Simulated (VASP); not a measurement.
The system is BaSnF4.

```
Ba Sn F
1.0
     4.33358    0.00000    0.00000
     0.00000    4.33358    0.00000
     0.00000    0.00000   11.15427
Ba Sn F
2 2 8
Direct
  0.00000 0.50000 0.63493
  0.50000 0.00000 0.36507
  0.00000 0.50000 0.12607
  0.50000 0.00000 0.87393
  0.00000 0.00000 0.81433
  0.50000 0.50000 0.81433
  0.50000 0.50000 0.18567
  0.00000 0.00000 0.18567
  0.00000 0.00000 0.50000
  0.50000 0.50000 0.50000
  0.00000 0.50000 0.31283
  0.50000 0.00000 0.68717
```

The cell comes from a database or a generator and needn't be the stable form of this composition.

- Program: VASP 6.6.1
- Task: relaxation of cell and atoms
- Functional: PBE
- Potentials or basis: VASP PAW PBE potentials, release 64 (Ba_sv, Sn_d, F)
- Cutoff: 600 eV
- k mesh: 6 × 6 × 4
- Occupations: gaussian, width 0.03 eV
- Spin: no spin polarisation

At the start: pressure 3.1 GPa; volume 17.46 Å³/atom.

Where does the relaxation end?

Over 32 steps the energy falls by 9.6 meV/atom and the volume is 18.81 Å³/atom (+7.7 %); space group P4/nmm (No. 129, to 0.05 Å).

The path:
```
step  energy change (eV)  largest force (eV/Å)  pressure (GPa)  volume (Å³)
   1              0.0000                0.4361            3.08       209.48
   2             -0.0624                0.7913           -0.71       219.81
   3             -0.0759                0.4507            0.34       216.62
   4             -0.1017                0.1892            0.11       219.50
   5             -0.1061                0.1127            0.00       221.22
   6             -0.1076                0.0747           -0.04       221.37
   7             -0.1086                0.0737           -0.11       221.80
   8             -0.1088                0.0657           -0.09       221.69
   9             -0.1091                0.0491            0.13       221.30
  10             -0.1092                0.0344            0.05       221.44
  11             -0.1097                0.0321            0.04       221.51
  12             -0.1109                0.0255            0.02       221.72
  13             -0.1109                0.0322           -0.04       222.14
  14             -0.1113                0.0187           -0.03       221.94
  15             -0.1116                0.0281            0.12       221.68
  16             -0.1116                0.0253            0.12       221.68
  17             -0.1118                0.0149            0.11       221.75
  18             -0.1121                0.0252            0.08       221.93
  19             -0.1121                0.1029            0.02       222.30
  20             -0.1122                0.0653            0.05       222.12
  21             -0.1125                0.0592            0.04       222.31
  22             -0.1133                0.0459            0.05       222.88
  23             -0.1142                0.0377            0.06       224.02
  24             -0.1142                0.0456            0.06       224.56
  25             -0.1149                0.0541           -0.08       225.50
  26             -0.1149                0.0555           -0.08       225.54
  27             -0.1151                0.0370            0.05       225.83
  28             -0.1152                0.0141            0.00       225.73
  29             -0.1152                0.0137            0.00       225.73
  30             -0.1151                0.0271           -0.04       225.63
  31             -0.1152                0.0135            0.00       225.72
  32             -0.1152                0.0043            0.01       225.71
```

Final structure:
```
Ba Sn F
1.0
     4.43585    0.00000    0.00000
     0.00000    4.43585    0.00000
     0.00000    0.00000   11.47075
Ba Sn F
2 2 8
Direct
  0.00000 0.50000 0.62976
  0.50000 0.00000 0.37024
  0.00000 0.50000 0.13621
  0.50000 0.00000 0.86379
  0.00000 0.00000 0.80896
  0.50000 0.50000 0.80896
  0.50000 0.50000 0.19104
  0.00000 0.00000 0.19104
  0.00000 0.00000 0.50000
  0.50000 0.50000 0.50000
  0.00000 0.50000 0.31954
  0.50000 0.00000 0.68046
```

Cost: the PBE cell relaxation behind this (12 atoms in its input) took 40 min (wall time) on 4 MPI ranks of Intel Xeon 6975P-C (Granite Rapids). Launch command: `mpirun -np 4 vasp_std > vasp.out`. The host was shared with other jobs, which can slow a run.
